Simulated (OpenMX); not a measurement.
# TaP under changes of volume

One of the cells (15.756 Å³/atom); the others are scaled copies at fixed shape and fractional positions:

```
Ta P
1.0
    -1.66250    1.66250    5.70070
     1.66250   -1.66250    5.70070
     1.66250    1.66250   -5.70070
Ta P
2 2
Direct
  0.74958 0.74958 0.00000
  0.49958 0.99958 0.50000
  0.16642 0.16642 0.00000
  0.91642 0.41642 0.50000
```

The cell is a database's computed one.

| Quantity | Value |
| --- | --- |
| Program | OpenMX 3.8.5 |
| Functional | PBE |
| Potentials or basis | OpenMX 2013 PBE set, Ta7.0-s3p2d2, P7.0-s2p2d1, fixed grid of 40 × 40 × 28 points |
| k mesh | 11 × 11 × 11 |
| Occupations | fermi-dirac, width 0.05 eV |
| Spin | no spin polarisation |

```csv
volume (Å³/atom),energy over the lowest point (meV/atom),largest force (eV/Å)
14.811,?,?
15.126,54.48,0.121
15.441,27.28,0.113
15.756,9.72,0.106
16.071,0.92,0.100
16.386,0.00,0.095
16.702,6.15,0.089
```

Task: What does the run at 14.811 Å³/atom give?

Result: Energy over the lowest point 92.41 meV/atom; largest force 0.129 eV/Å.

Worked out: A Birch-Murnaghan fit of order 3 (a polynomial in V^(-2/3)) to the other rows has its minimum at 16.27 Å³/atom with B0 = V·E''(V) = 193 GPa and B' = 4.4 at fixed shape and positions, which overstates the stiffness. It gives 92.48 meV/atom at 14.811 Å³/atom, against the run's 92.41.

Energies are extrapolated to zero smearing.

Caveats: the basis of atomic orbitals isn't converged, which shifts pressures, moduli and gaps.

Cost: 7 timed runs behind this (PBE single point; inputs of 4 atoms) took 3.1 to 3.7 min of wall time each (median 3.5 min), on one thread of Arm Neoverse V1. Launch command: `openmx TaP.dat -nt 1 > TaP.std`. The hosts were shared, so the times are rough.
